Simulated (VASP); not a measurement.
A run of VASP 6.6.1 is set up as follows.

The input INCAR:

```
SYSTEM = Sr2FeH6
  ALGO = Fast
  EDIFF = 1E-6
  ENCUT = 520
  GGA = PE
  ISIF = 2
  ISMEAR = 0
  LASPH = .TRUE.
  LCHARG = .FALSE.
  LREAL = .FALSE.
  LWAVE = .FALSE.
  NBANDS = 27
  NELM = 100
  PREC = Accurate
  SIGMA = 0.02
```

Contents of KPOINTS:

```
k-points
0
G
  6 6 6
  0 0 0
```

Contents of POSCAR:

```
Sr2FeH6
1.0
    0.0000000000      3.7213693806      3.7213693806
    3.7213693806      0.0000000000      3.7213693806
    3.7213693806      3.7213693806      0.0000000000
Sr Fe H
2 1 6
Direct
    0.7500000000      0.7500000000      0.7500000000
    0.2500000000      0.2500000000      0.2500000000
    0.0000000000      0.0000000000      0.0000000000
    0.7827474991      0.7827474991      0.2172525009
    0.2172525009      0.7827474991      0.2172525009
    0.7827474991      0.2172525009      0.2172525009
    0.2172525009      0.2172525009      0.7827474991
    0.7827474991      0.2172525009      0.7827474991
    0.2172525009      0.7827474991      0.7827474991
```

Potentials or basis: VASP PAW PBE potentials, release 64 (Sr_sv, Fe, H).

Launch:

```console
$ cat potpaw_PBE.64/Sr_sv/POTCAR potpaw_PBE.64/Fe/POTCAR potpaw_PBE.64/H/POTCAR > POTCAR
$ mpirun -np 1 vasp_std > vasp.out
```

(1) What does it give for the largest force?

(2) What does it give for the band gap on the k mesh?

Results:

(1) 0.016 eV/Å.

(2) 1.25 eV, indirect (least direct gap 1.31 eV).

The PBE single point behind this (9 atoms in its input) took 63 s (wall time) on one MPI rank of Intel Xeon 6975P-C (Granite Rapids). The host was shared with other jobs.
